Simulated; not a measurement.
# YVO4: the effect of functional

YVO4:

```
Y V O
1.0
    -3.55000    3.55000    3.13500
     3.55000   -3.55000    3.13500
     3.55000    3.55000   -3.13500
Y V O
2 2 8
Cartesian
  0.0000 3.5500 1.5675
  0.0000 0.0000 0.0000
  3.5500 0.0000 1.5675
  0.0000 0.0000 3.1350
  1.3490 0.0000 4.0755
  3.5500 1.3490 2.5080
  2.2010 3.5500 0.9405
  3.5500 -1.3490 2.5080
  4.8990 0.0000 0.6270
  3.5500 2.2010 -0.9405
  2.2010 0.0000 0.6270
  0.0000 1.3490 2.1945
```

Alike in all runs:

```yaml
Program: an electronic-structure code
Task: band structure
Potentials_or_basis: all-electron LAPW, scalar-relativistic
Basis_error_allowed: 0.002 eV/atom
k_mesh: 6 × 6 × 6
Occupations: fermi-dirac, width 0.05 eV
Spin: collinear spin, ferromagnetic start
Starting_moments: "[0.0, 0.0, 2.0, 2.0, 0.0, 0.0, 0.0, 0.0, 0.0, 0.0, 0.0, 0.0] μB"
```

```tsv
functional	cutoff	gap on the mesh (eV)	pressure (GPa)	largest force (eV/Å)
LDA	544 eV (chosen from the basis error)	3.08	3.8	3.17
PBEsol	543 eV (chosen from the basis error)	?	?	?
r2SCAN	544 eV (chosen from the basis error)	3.62	9.7	3.33
```

**Question.** What does the run with functional PBEsol give?

**Answer.** gap on the mesh 3.15 eV; pressure 8.2 GPa; largest force 3.37 eV/Å.

Caveats: forces of over 1 eV/Å show positions far from the minimum, so gaps and moduli don't describe the material at rest; the starting moments weren't kept.

Wall time of the runs with 12 atoms in the input: LDA band structure, 2.9 min; PBEsol band structure, 3 min; r2SCAN band structure, 3.7 min. They ran on 8 threads of Intel Xeon Platinum 8375C (Ice Lake). Launch command: `dft run input.yaml --threads 8 --pin off --max-ram 28672MiB --backend cpu --events-out ev --progress --plain --runs-dir out`. Each time covers all that its run computed. The hosts were shared, and the program was a development build.
